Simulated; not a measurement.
Crystal: MnPt.

```
Pt Mn
1.0
     2.83000    0.00000    0.00000
     0.00000    2.83000    0.00000
     0.00000    0.00000    3.66000
Pt Mn
1 1
Direct
  0.50000 0.50000 0.50000
  0.00000 0.00000 0.00000
```

Base run:

| Property | Result |
| --- | --- |
| Program | unnamed code |
| Functional | BLYP |
| Potentials or basis | built-in PAW |
| Cutoff | 420 eV |
| Density cutoff | 1680 eV |
| k mesh | 9 × 9 × 7 |
| Occupations | fermi-dirac, width 0.05 eV |
| Spin | collinear spin, ferromagnetic start |
| Starting moments | [0.0, 4.0] μB |

Its results: band gap on the k mesh none (metal or under the smearing width); pressure 12.9 GPa; net moment 4.06 μB per cell; site moments Pt +0.37; Mn +3.64 μB.

**Question.** After a change of settings the same cell gave: band gap on the k mesh none (metal or under the smearing width); pressure -11.4 GPa; net moment 4.01 μB per cell; site moments Pt +0.35; Mn +3.56 μB. Which change was it?
A. functional from BLYP to PBEsol; occupations from fermi-dirac, width 0.05 eV to gaussian, width 0.05 eV
B. functional from BLYP to PBEsol
C. functional from BLYP to LDA

**Answer.** C.

LDA binds more tightly than BLYP, so the same cell stands under less pressure.

Caveats: the PAW data sets come from PBE, with cores solved anew for the run's functional, which leaves a small shift of forces and pressure; the potentials were made for another functional, which shifts forces and pressure (some runs).

Not every run made on this cell is shown here.

Timing: 8 timed runs behind this (inputs of 2 atoms) needed 1.4 s to 2.2 min of wall time each (median 20 s), on 1 to 2 threads of various AMD EPYC, Arm Neoverse and Intel Xeon processors. Among them: PBEsol single point, 1.4 s on 2 threads; LDA band structure, 10 s on one thread. The times give a sense of scale, and aren't a controlled comparison. The hosts were shared, so the times are rough. The program was a development build.
